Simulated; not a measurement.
## A sublattice moved along a line in GePt$_{2}$

Method: DFT PBEsol, scalar-relativistic, plane waves, PAW. The runs took a 420 eV cutoff, a Γ-centred 6×6×12 mesh and Gaussian smearing (0.15 eV). Spin–orbit coupling is left out, which can shift energies with elements as heavy as these. No spin polarisation. Energies are free energies at this smearing, counted from the undisturbed cell; pressure is positive in compression.

The undisturbed cell (relaxed at this level; it needn't be the usual structure):

```
Ge Pt
1.0
     6.76073    0.00000    0.00000
    -3.38036    5.85496    0.00000
     0.00000    0.00000    3.45868
Ge Pt
3 6
Direct
  0.66667 0.33333 0.00000
  0.33333 0.66667 0.00000
  0.00000 0.00000 0.50000
  0.62294 0.00000 0.50000
  0.37706 0.37706 0.50000
  0.00000 0.62294 0.50000
  0.00000 0.28491 0.00000
  0.71509 0.71509 0.00000
  0.28491 0.00000 0.00000
```

Every Ge atom is moved by x along the Cartesian unit vector (0.993, -0.116, 0.000); the cell and all other atoms stay fixed. The cell is metallic on the mesh throughout.

| x (Å) | ΔE (meV/cell) |
| --- | --- |
| -0.5000 | 4238.2 |
| -0.3750 | 2271.6 |
| -0.2500 | 991.9 |
| -0.1250 | 251.0 |
| 0.0000 | 0.0 |
| 0.1250 | 279.9 |
| 0.2500 | 1231.2 |
| 0.3750 | 3129.4 |
| 0.5000 | 6453.7 |

**Question.** Predict the force along x on the moved atoms (eV/Å) at each point.

**Answer.**
```
  x (Å) force along x on the moved atoms (eV/Å)
-0.5000                                    19.12
-0.3750                                    12.71
-0.2500                                     7.96
-0.1250                                     3.96
 0.0000                                     0.00
 0.1250                                    -4.66
 0.2500                                   -10.92
 0.3750                                   -20.08
 0.5000                                   -34.14
```

Cost: 9 runs of about 19 core-minutes in all, on Intel Xeon Processor @ 2.70GHz (shared hosts).